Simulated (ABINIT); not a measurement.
The system is CSO.

```
S O C
1.0
     3.29399    1.90179    2.02352
    -3.29399    1.90179    2.02352
     0.00000   -3.80357    2.02352
S O C
1 1 1
Cartesian
  0.0000 0.0000 3.2842
  0.0000 0.0000 6.0189
  0.0000 0.0000 4.8425
```

The cell comes from a database or a generator and needn't be the stable form of this composition.

Base run:

| Property | Result |
| --- | --- |
| Program | ABINIT 10.8.3 (patched build) |
| Functional | LDA |
| Potentials or basis | PseudoDojo NC SR LDA v0.4.1 standard |
| Cutoff | 952 eV |
| k mesh | 5 × 5 × 5 |
| Occupations | fermi-dirac, width 0.05 eV |
| Spin | no spin polarisation |

Its results: band gap on the k mesh 4.82 eV, indirect (least direct gap 4.96 eV); largest force 1.349 eV/Å.

Task: The run is repeated on the same cell with these changes: functional from LDA to PBEsol; potentials or basis from PseudoDojo NC SR LDA v0.4.1 standard to PseudoDojo NC SR PBEsol v0.4.1 standard; cutoff from 952 eV to 1007 eV. What comes out?

Result: Band gap on the k mesh 4.94 eV, indirect (least direct gap 5.06 eV); largest force 1.050 eV/Å.

Caveats: an odd mesh through Γ misses points on the zone boundary, where band edges often lie; forces of over 1 eV/Å show positions far from the minimum, so gaps and moduli don't describe the material at rest.

Wall times with 3 atoms in the input: LDA single point, 14 s on 4 MPI ranks of Arm Neoverse V1; PBEsol single point, 48 s on one thread of Intel Xeon Platinum 8488C (Sapphire Rapids). Launch command of the longer: `abinit run.abi > log 2>&1`. This isn't a like-for-like benchmark. The hosts were shared with other jobs.
